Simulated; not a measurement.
Here is a calculation.

input.yaml

```yaml
crystal:
  lattice:
    - [3.829202, 0.0, 0.0]
    - [0.0, 3.829202, 0.0]
    - [0.0, 0.0, 3.829202]
  atoms:
    - { symbol: Ga, position: [0.0, 0.0, 0.0] }
    - { symbol: Cr, position: [0.5, 0.5, 0.0], spin: 3.0 }
    - { symbol: Cr, position: [0.0, 0.5, 0.5], spin: 3.0 }
    - { symbol: Cr, position: [0.5, 0.0, 0.5], spin: 3.0 }
    - { symbol: "N", position: [0.5, 0.5, 0.5] }
hamiltonian:
  xc: pbesol
  pseudopotentials: { kind: paw }
magnetization:
  spin_polarized: true
kpoints:
  mp_grid: { grid: [7, 7, 7] }
scf:
  occupations: { method: fermi_dirac, width: 0.05 }
output:
  forces: true
  stress: true
  eigenvalues: true
  write_density: true
  write_potential: true
  elf: true
  volumetric_format: npy
```

Potentials or basis: built-in PAW.

Command:

```sh
$ dft run input.yaml --threads 2 --pin off --max-ram 5632MiB --backend cpu --events-out ev --progress --plain --runs-dir out
```

(1) What does it give for the band gap on the k mesh?

(2) What does it give for the net moment?

(3) Estimate the pressure.

Answers

(1) none (metal or under the smearing width).

(2) 0.42 μB per cell.

(3) -8.1 GPa.

Caveat: the PAW data sets come from PBE, with cores solved anew for the run's functional, which leaves a small shift of forces and pressure; the starting moments weren't kept.
